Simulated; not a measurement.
This input for LiCl was spoiled on purpose:

```yaml
crystal:
  lattice:
    - [0.0, 4.86642594, 4.86642594]
    - [4.86642594, 0.0, 4.86642594]
    - [4.86642594, 4.86642594, 0.0]
  atoms:
    - { symbol: Li, position: [0.0, 0.0, 0.0] }
    - { symbol: Cl, position: [0.5, 0.5, 0.5] }
basis:
  ecutwfc: 420
  ecutrho_ratio: 4
kpoints:
  mp_grid: { grid: [12, 12, 12] }
hamiltonian:
  xc: pbe
scf:
  occupations: { method: gaussian, width: 0.05 }
  max_iter: 80
output:
  forces: true
  stress: true
```

Launched as:
```sh
dft run input.yaml --threads 4 --pin off --max-ram 7168MiB --backend cpu --events-out ev --progress --plain --runs-dir out
```

What the program printed:

```
SCF iter   1: F=—  HF=-1285.118107 eV  |F-HF|=—  |Δ(HF+E_count)|=         —  Δρ=1.46e-2  dr2=2.05e0  ethr=1.77e-3  ⟨swp⟩=5.4  Hψ=4212  notcnv=0
SCF iter   2: F=—  HF=-1284.404919 eV  |F-HF|=—  |Δ(HF+E_count)|=   7.13e-1  Δρ=9.95e-3  dr2=3.38e-1  ethr=1.77e-3  ⟨swp⟩=3.1  Hψ=2107  notcnv=0
SCF iter   3: F=—  HF=-1284.351001 eV  |F-HF|=—  |Δ(HF+E_count)|=   5.39e-2  Δρ=2.19e-3  dr2=6.46e-2  ethr=1.77e-3  ⟨swp⟩=2.0  Hψ=1224  notcnv=0
SCF iter   4: F=—  HF=-1284.352613 eV  |F-HF|=—  |Δ(HF+E_count)|=   1.61e-3  Δρ=7.50e-4  dr2=3.42e-3  ethr=6.46e-4  ⟨swp⟩=3.8  Hψ=1302  notcnv=0
SCF iter   5: F=—  HF=-1284.355604 eV  |F-HF|=—  |Δ(HF+E_count)|=   2.99e-3  Δρ=2.56e-4  dr2=8.83e-4  ethr=3.42e-5  ⟨swp⟩=2.0  Hψ=1155  notcnv=0
SCF iter   6: F=—  HF=-1284.355762 eV  |F-HF|=—  |Δ(HF+E_count)|=   1.58e-4  Δρ=6.63e-5  dr2=4.41e-5  ethr=8.83e-6  ⟨swp⟩=2.0  Hψ=1152  notcnv=0
SCF iter   7: F=—  HF=-1284.355749 eV  |F-HF|=—  |Δ(HF+E_count)|=   1.28e-5  Δρ=4.32e-6  dr2=2.21e-7  ethr=2.30e-9  ⟨swp⟩=3.0  Hψ=2497  notcnv=0
SCF iter   8: F=-1284.355749 eV  HF=-1284.355749 eV  |F-HF|=1.50e-9  |Δ(HF+E_count)|=   1.83e-7  Δρ=2.01e-7  dr2=4.29e-10  ethr=2.21e-9  ⟨swp⟩=2.0  Hψ=2160  notcnv=0
```

```
SCF 1 converged in 8 iterations: F = -1284.355749 eV  dr2 = 4.29e-10
SCF converged after 8 iterations
Free energy (F): -1284.355749 eV
E sigma→0 (E₀):  -1284.355749 eV
Fermi energy:    -2.610541 eV
--- Forces (eV/Å), atoms counted from 1 ---
  atom   1  Li     0.00000000     0.00000000     0.00000000
  atom   2  Cl     0.00000000     0.00000000     0.00000000
--- Stress (GPa, compression-positive) ---
       -1.226866       0.000000       0.000000
        0.000000      -1.226866       0.000000
        0.000000       0.000000      -1.226866
  P = ⅓ Tr σ = -1.2269 GPa (-12.269 kbar)
```

Question: What is wrong with it?

Answer: A lattice typed in bohr. Against the sound input: crystal.lattice: changed (the cap on iterations is only a precaution).

The run converged all the same, so nothing but a comparison shows the fault. Its energy lies 1739 meV/atom from the sound one. Cost: 2.3 s on 4 threads of Arm Neoverse V1 (shared host), peak memory 0.54 GiB. The run before the change (PBE, 420 eV, 12×12×12 mesh) gave:

| run | P (GPa) | gap on the mesh (eV) | cell moment (μB) | largest force component (eV/Å) |
| --- | --- | --- | --- | --- |
| sound | 0.0 | 6.26 | – | 0.000 |
| spoiled | -1.2 | 1.85 | – | 0.000 |

The chain of runs began from a cell as deposited in COD, expanded in volume. Of that entry: the entry's cell lengths or inner coordinates differ somewhat from later room-temperature determinations.

Of that run: Semilocal functionals underestimate band gaps, commonly by a third or more.
